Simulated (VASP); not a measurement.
Input of a VASP 6.6.1 run:

File INCAR:

```
SYSTEM = TiSe
  ALGO = Normal
  DIPOL = 0.5 0.5 0.500
  EDIFF = 1E-8
  ENCUT = 750
  GGA = PE
  IDIPOL = 3
  ISIF = 2
  ISMEAR = 1
  LASPH = .TRUE.
  LCHARG = .FALSE.
  LDIPOL = .TRUE.
  LREAL = .FALSE.
  LVACPOTAV = .TRUE.
  LVHAR = .TRUE.
  LWAVE = .FALSE.
  NBANDS = 30
  NELM = 120
  PREC = Accurate
  SIGMA = 0.1
```

Contents of KPOINTS:

```
k-points
0
G
  16 16 1
  0 0 0
```

Contents of POSCAR:

```
TiSe
1.0
    4.1783570000      0.0000000000      0.0000000000
    0.0000000000      4.1783570000      0.0000000000
    0.0000000000      0.0000000000     24.8658683614
Se Ti
2 2
Direct
    0.0000000000      0.5000000000      0.4423734510
    0.5000000000      0.0000000000      0.5576265490
    0.5000000000      0.5000000000      0.5000000000
    0.0000000000      0.0000000000      0.5000000000
```

Potentials or basis: VASP PAW PBE potentials, release 64 (Se, Ti_sv).

Launch:

```console
$ cat potpaw_PBE.64/Se/POTCAR potpaw_PBE.64/Ti_sv/POTCAR > POTCAR
$ mpirun -np 1 vasp_std > vasp.out
```

(1) Estimate the band gap on the k mesh.

(2) What does it give for the work function of the upper face?

(3) What does it give for the largest force?

(4) Estimate the work function of the lower face.

## Answers

(1) none (metal or under the smearing width).

(2) 4.22 eV.

(3) 0.019 eV/Å.

(4) 4.22 eV.

Time and hardware: the PBE single point behind this (4 atoms in its input) took 21 min (wall time) on one MPI rank of AMD EPYC 9R45 (Zen 5). The host was shared with other jobs.
